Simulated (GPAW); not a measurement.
ScF3:

```
CELL_PARAMETERS angstrom
4.01245 0.00000 0.00000
0.00000 4.01245 0.00000
0.00000 0.00000 4.01245
ATOMIC_POSITIONS crystal
Sc 0.00000 0.00000 0.00000
F 0.00000 0.00000 0.50000
F 0.00000 0.50000 0.00000
F 0.50000 0.00000 0.00000
```

Base run:

| Quantity | Value |
| --- | --- |
| Program | GPAW 26.7.0 |
| Functional | r2SCAN |
| Potentials or basis | GPAW PAW data sets (gpaw-data 1.2.1) |
| Cutoff | 800 eV |
| Basis | pw |
| k mesh | 6 × 6 × 6 |
| Occupations | fermi-dirac, width 0.05 eV |
| Spin | no spin polarisation |

Its results: band gap on the k mesh 7.06 eV, indirect (least direct gap 7.59 eV).

Question: After a change of settings the same cell gave: band gap on the k mesh 6.35 eV, indirect (least direct gap 6.88 eV). Which change was it?
A. functional from r2SCAN to optPBE-vdW
B. functional from r2SCAN to rSCAN; band points from 60 to 100
C. functional from r2SCAN to TASK

Answer: A.

Run times: 5 timed runs behind this (inputs of 4 atoms) took 68 s to 4.1 min of wall time each (median 2.1 min), on one thread of various AMD EPYC and Intel Xeon processors. The hosts were shared with other jobs.
